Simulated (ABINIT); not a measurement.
TaRu:

```xyz
2
Lattice="3.1870 0.0000 0.0000 0.0000 3.1870 0.0000 0.0000 0.0000 3.1870" Properties=species:S:1:pos:R:3 pbc="T T T"
Ta    1.5935    1.5935    1.5935
Ru    0.0000    0.0000    0.0000
```

Program: ABINIT 10.8.3 (patched build). Alike in all runs: task band structure; potentials or basis JTH PAW PBE v2.0; no spin polarisation; cell as given; k mesh 8 × 8 × 8; cutoff (eV) 626; smearing fermi-dirac 0.05 eV.

Order these runs on this cell by their pressure, lowest first.
A. level BLYP
B. level r2SCAN
C. level AM05
D. level LDA

D (-15.5 GPa), C (-11.9 GPa), B (-6.9 GPa), A (6.3 GPa).

Caveats: the PAW data sets were made with another functional, which shifts forces and pressure a little.

Runs at the PBE level aren't shown here.

Cost: 4 timed runs behind this (inputs of 2 atoms) needed 56 s to 3.5 min of wall time each, on one thread of Arm Neoverse V1. The hosts were shared with other jobs, which can slow a run.
